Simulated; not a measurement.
## CaBr: what symmetry allows forces and stress to be

```
Ca Br
1.0
     3.91953    0.00000    0.00000
    -1.95976    3.35642   -0.01757
     0.00000   -0.02249    4.18927
Ca Br
1 1
Direct
  0.01444 0.02888 0.00463
  0.31889 0.63779 0.49537
```

The calculation used an electronic-structure code, DFT PBEsol, scalar-relativistic, plane waves, PAW.

Settings: cutoff 420 eV, Γ-centred mesh 12×12×10 on the computed 2-atom cell, Gaussian smearing of 0.10 eV; no spin polarisation.

This distorted cell has space group Cm, with 2 operations.

Task: Without a calculation: in which directions can each atom feel a force?

Result: A force must be left unchanged by every operation that keeps its atom in place, so it lies in the space that those operations leave fixed. Atoms that the group maps onto each other feel forces of one size.
```tsv
atom	site symmetry	operations at the site	equivalent to atom	allowed force (Cartesian)
Ca1	m	2	1	in the plane normal to (1.00, 0.00, 0.00)
Br2	m	2	2	in the plane normal to (1.00, 0.00, 0.00)
```

That leaves 4 independent force components of 6, tied by 2 conditions that the forces sum to zero, so 2 remain. A relaxation in this cell that keeps the symmetry moves the atoms in these directions alone.

Task: And the stress tensor?

Result: It must be invariant under the point group, which leaves 4 independent components: xz, xy vanish.

Task: Do the computed values obey this?

Result: Yes. Forces (eV/Å):
```
Ca1  0.000 -0.345 -0.125
Br2  0.000  0.345  0.124
```

Stress (GPa, compression positive, xx yy zz yz xz xy): -1.45 -0.12 0.80 0.55 0.00 0.00. The program imposes the same operations on density, forces and stress, so this confirms the analysis and is no independent test of the calculation.

Spin polarisation was left out, and a magnetic state may lie lower.

Run time: the PBEsol single point behind this (2 atoms in its input) needed 46 s of wall time on one thread (processor not recorded). Command: `dft run input.yaml --threads 1 --pin off --max-ram 1331MiB --backend cpu --events-out ev --progress --plain --runs-dir out`. The program was a development build.
